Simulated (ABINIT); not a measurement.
Runs of ABINIT 10.8.3 (patched build) on LaC2. It takes space group I4/mmm (No. 139, tetragonal). The conventional cell has a = 3.934 Å, b = 3.934 Å, c = 6.572 Å, α = 90.00°, β = 90.00°, γ = 90.00°. La (site symmetry 4/mmm) is surrounded by 10 C at 2.65 to 2.85 Å. Around C (site symmetry 4mm) lie 1 C at 1.27 Å. 

```csv
level,potentials or basis,k mesh,cutoff (eV),fine-grid cutoff,mesh quality,gap on the mesh (eV),pressure (GPa),largest force (eV/Å)
LDA,JTH PAW LDA v2.0,6 × 6 × 6,680,1278.94 eV,coarse,none,-3.5,0.79
PBEsol,JTH PAW PBE v2.0,8 × 8 × 8,680,1278.94 eV,not flagged,none,-0.7,(a)
r2SCAN,JTH PAW PBE v2.0,6 × 6 × 6,816,1414.99 eV,coarse,none,(c),0.80
PBEsol,JTH PAW PBE v2.0,4 × 4 × 4,680,1278.94 eV,coarse,none,-0.8,1.33
r2SCAN,JTH PAW PBE v2.0,4 × 4 × 4,816,1414.99 eV,coarse,none,5.1,(b)
PBEsol,JTH PAW PBE v2.0,6 × 6 × 6,680,1278.94 eV,coarse,none,-0.6,1.35
LDA,JTH PAW LDA v2.0,8 × 8 × 8,680,1278.94 eV,not flagged,none,-3.6,0.81
LDA,JTH PAW LDA v2.0,4 × 4 × 4,680,1278.94 eV,coarse,none,-3.7,0.78
```

Alike in all rows: task single point; no spin polarisation; cell as given; smearing fermi-dirac 0.05 eV.

Question: Fill in the values left out.

Answer: (a) 1.37; (b) 0.70; (c) 5.2.

Caveats: some runs use coarse meshes; the atomic spheres overlap; the PAW data sets were made with another functional, which shifts forces and pressure a little (some runs).

A k mesh can miss the band edges, and the runs leave out spin-orbit coupling on La.

A gap of «none» marks a metal or a gap under the smearing width.

Runs at the PBE level aren't shown here.

Wall time of the runs with 3 atoms in the input: LDA single point (3 runs), 25 s to 1.8 min each; PBEsol single point (3 runs), 38 s to 2.1 min each; r2SCAN single point (2 runs), 2.2 to 4.8 min each. They ran on one thread of Intel Xeon Platinum 8259CL (Skylake/Cascade Lake). Launch command: `abinit run.abi > log 2>&1`. The times give a sense of scale, and aren't a controlled comparison. The hosts were shared with other jobs, which can slow a run.
